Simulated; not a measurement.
The system is CuO.

```
CELL_PARAMETERS angstrom
1.99097 -2.15355 0.00000
1.99097 2.15355 0.00000
0.00000 0.00000 5.15593
ATOMIC_POSITIONS crystal
Cu 0.50000 0.00000 0.00000
Cu 0.00000 0.50000 0.50000
O 0.50000 0.50000 0.25000
O 0.50000 0.50000 0.75000
```

Measurements of this composition are mostly on another form, of space group No. 15.

Base run:

```yaml
Program: an electronic-structure code
Functional: PBEsol
Potentials_or_basis: all-electron LAPW, scalar-relativistic
Cutoff: 406 eV (chosen from the basis error)
Basis_error_allowed: 0.002 eV/atom
k_mesh: 9 × 9 × 5
Occupations: fermi-dirac, width 0.05 eV
Spin: no spin polarisation
Hubbard_terms: Cu d U = 2 eV
```

Its results: band gap on the k mesh none (metal or under the smearing width); pressure -5.1 GPa.

Q: The run is repeated on the same cell with these changes: hubbard terms from Cu d U = 2 eV to none. What comes out?

A: Band gap on the k mesh none (metal or under the smearing width); pressure -6.0 GPa.

Caveats: the run has no spin polarisation; the density of states is complete only up to the lowest level of the last band computed; U is the effective U less J, on atomic orbitals that reach past the spheres (some runs); U without spin polarisation on a metal has little footing (some runs); semilocal functionals often make such compounds metallic where correlation or magnetic order opens a gap, which also shifts bond lengths (some runs).

Run times: of two timed runs behind this (inputs of 4 atoms), the shorter took 17 s of wall time and the longer 25 s, on 2 threads of Arm Neoverse V2. Launch command: `dft run input.yaml --threads 2 --pin off --max-ram 8192MiB --backend cpu --events-out ev --progress --plain --runs-dir out`. The hosts were shared, so the times are rough. The program was a development build.
